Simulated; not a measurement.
**Field gradients of InRhO₃ from run to run**

Cell of run 1: a computed structure from the Materials Project (it need not be an observed phase), taken as it stands.

```cif
data_InRhO3
_symmetry_space_group_name_H-M 'Pnma'
_symmetry_Int_Tables_number 62
_cell_length_a 5.4988
_cell_length_b 7.8663
_cell_length_c 5.3407
_cell_angle_alpha 90.000
_cell_angle_beta 90.000
_cell_angle_gamma 90.000
loop_
_atom_site_label
_atom_site_type_symbol
_atom_site_symmetry_multiplicity
_atom_site_Wyckoff_symbol
_atom_site_fract_x
_atom_site_fract_y
_atom_site_fract_z
In In 4 c 0.5623 0.2500 0.5249
Rh Rh 4 b 0.5000 0.0000 0.0000
O9 O 4 c 0.9301 0.2500 0.3638
O13 O 8 d 0.8002 0.0783 0.8030
```

One atom of each set is listed.

All runs are DFT with the program (plane waves and PAW, scalar-relativistic unless spin–orbit coupling is named, Γ-centred meshes, Fermi–Dirac smearing where given) in this cell.

Run 1: PBE, atoms as given; 420 eV, 4×3×4 k-points, smearing 0.02 eV.
Run 2: r2SCAN, atoms as given; 500 eV, 4×3×4 k-points, smearing 0.02 eV.
Run 3: PBE, atoms as given; 350 eV, 4×3×4 k-points, smearing 0.02 eV; this cutoff lies below the one recommended for these PAW files.

```tsv
run	In V_zz (η)	Rh V_zz (η)	O9 V_zz (η)	O13 V_zz (η)
1	-9.18 (0.61)	7.36 (0.64)	6.14 (0.79)	7.21 (0.96)
2	-9.37 (0.63)	7.40 (0.51)	6.24 (0.79)	7.31 (0.94)
3	?	?	?	?
```

V_zz in 10²¹ V/m².

Question: Estimate the row of run 3.

Answer: In: -9.18 (0.61); Rh: 7.26 (0.65); O9: 6.06 (0.79); O13: 7.10 (0.96). It lies nearest to run 1, from whose tensors on these sites it differs by 0.11 at most (largest principal value of the difference, on O13). Taken one at a time, the functional (r2SCAN with its higher cutoff) moves the tensors on these sites by up to 0.58 (largest principal value of the change, on Rh), the cutoff by 0.11 (O13).

Without spin–orbit coupling (the program notes it for In and Rh) the gradients can shift by some per cent, and by up to a factor of two, as the program warns. With these PAW files V_zz is typically within 2 to 3 % of all-electron values, but misses above 10 % occur on Rh. In runs 1, 3 the gap is small for the k-mesh or the smearing, and small gradients can still move by 0.1 × 10²¹ V/m² or more. The cell isn't the equilibrium one in run 2 (calculated pressure -9 GPa), and the entry's cell may itself be off.

Run times: 3 timed runs behind this (inputs of 20 atoms) took 38 to 96 s of wall time each, on one thread of Arm Neoverse V2. Launch command: `dft run input.yaml --threads 1 --pin off --max-ram 2560MiB --backend cpu --events-out ev --progress --plain --runs-dir out`. The hosts were shared with other jobs. The program was a development build.
